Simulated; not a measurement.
**Computed properties of BaFeO₃**

```xyz
5
Lattice="4.0200 0.0000 0.0000 0.0000 4.0200 0.0000 0.0000 0.0000 4.0200" Properties=species:S:1:pos:R:3 pbc="T T T"
Ba    0.0000    0.0000    0.0000
Fe    2.0100    2.0100    2.0100
O     2.0100    2.0100    0.0000
O     0.0000    2.0100    2.0100
O     2.0100    0.0000    2.0100
```

Atoms are numbered in the order listed.

The cell comes from COD entry 4124844, which wasn't checked; take it as a given geometry. It differs from other determinations.

Semilocal functionals without U often leave such compounds metallic or with too small a gap, and the real magnetic order may differ.

Other magnetic orders may lie lower; this is the state that the run reached.

Spin–orbit coupling is left out, though it moves levels of the heavy atoms by tenths of an eV or more.

Levels of theory: DFT, PBE, all-electron LAPW, scalar-relativistic; DFT, PBE, PAW with the program's default frozen-core files, scalar-relativistic; DFT, PBE, all-electron PAW with datasets made for the crystal, scalar-relativistic.

For LAPW: a Γ-centred 7×7×7 k mesh, Fermi–Dirac smearing of 0.03 eV, basis error target 0.5 meV/atom, spin-polarised from start moments Fe2 3 μB. PAW takes a cutoff of 420 eV at this cell. The crystal-made all-electron datasets (AE datasets) take a cutoff of 540 eV at this cell. The runs share mesh, smearing and spin set-up. Values come from LAPW unless marked.

```yaml
Pressure_at_this_cell: -5.90 GPa
Band_gap: "none: bands cross the Fermi level, a metal"
Moment_of_the_cell: 3.87 μB
Moments_in_the_spheres: Ba1 0.01, Fe2 3.18, O3 0.18 μB
Density_of_states_at_the_Fermi_level_0.2_eV_bin: 1.02 states/eV per cell
Löwdin_charges_with_0.40_e_of_the_cell_spilling_out_of_the_atomic_basis_so_their_sizes_and_signs_hang_on_that_basis: Ba1 1.75, Fe2 1.47, O3 -0.94 e
Bader_charges_from_the_PAW_run: Ba1 +1.56, Fe2 +1.70, O3 -1.09 e
Contact_hyperfine_fields_crystal-made_datasets: Ba1 5.1, Fe2 -15.5, O3 7.7 T, core polarisation included, positive along the moment of the spin-up electrons
Volume_per_atom: 12.99 Å³
```

Time and hardware: 3 timed runs behind this (inputs of 5 atoms) took 36 to 75 s of wall time each, on 2 threads (processor not recorded). The program was a development build.
